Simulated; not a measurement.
CaAl8Cu4: field gradients at two levels of theory

Cell: a computed structure from the Materials Project (it need not be an observed phase), taken as it stands.

```cif
data_CaAl8Cu4
_symmetry_space_group_name_H-M 'I4/mmm'
_symmetry_Int_Tables_number 139
_cell_length_a 8.7658
_cell_length_b 8.7658
_cell_length_c 5.0988
_cell_angle_alpha 90.000
_cell_angle_beta 90.000
_cell_angle_gamma 90.000
loop_
_atom_site_label
_atom_site_type_symbol
_atom_site_symmetry_multiplicity
_atom_site_Wyckoff_symbol
_atom_site_fract_x
_atom_site_fract_y
_atom_site_fract_z
Ca Ca 2 a 0.0000 0.0000 0.0000
Al2 Al 8 i 0.3484 0.0000 0.0000
Al6 Al 8 j 0.2790 0.5000 0.0000
Cu Cu 8 f 0.2500 0.2500 0.2500
```

One atom of each set is listed; the run and its k-mesh use a cell of 13 atoms with edges of 6.70, 6.70, 6.70 Å.

First run. Level of theory: DFT, PBE, plane waves and PAW, scalar-relativistic, 420 eV cutoff, Γ-centred 7×7×7 k-points, Fermi–Dirac smearing 0.05 eV.

```tsv
site	V_zz (10²¹ V/m²)	η
Ca	0.077	0.00
Al2	1.29	0.53
Al6	1.55	0.12
Cu	-1.99	0.53
```

Second run. The same atoms and settings, except that the gradients are read without the response of the frozen cores to their surroundings (frozen_core: stored), which the first run includes and the mesh is 8×8×8.

Problem. Given the first result, estimate the second.

Solution. 

```tsv
site	V_zz	η	change of V_zz
Ca	0.075	0.00	0.00
Al2	1.30	0.51	+0.01
Al6	1.43	0.19	-0.12
Cu	-1.65	0.73	+0.34
```

The largest change of V_zz is on Cu, from -1.99 to -1.65. Where |V_zz| stays above 0.1, η moves most on Cu, from 0.53 to 0.73.

Timing: of two timed runs behind this (inputs of 13 atoms), the shorter needed 20 s of wall time and the longer 27 s, on one thread of AMD EPYC 9R45 (Zen 5). Launch command: `dft run input.yaml --threads 1 --pin off --max-ram 2560MiB --backend cpu --events-out ev --progress --plain --runs-dir out`. The hosts were shared, and the program was a development build.
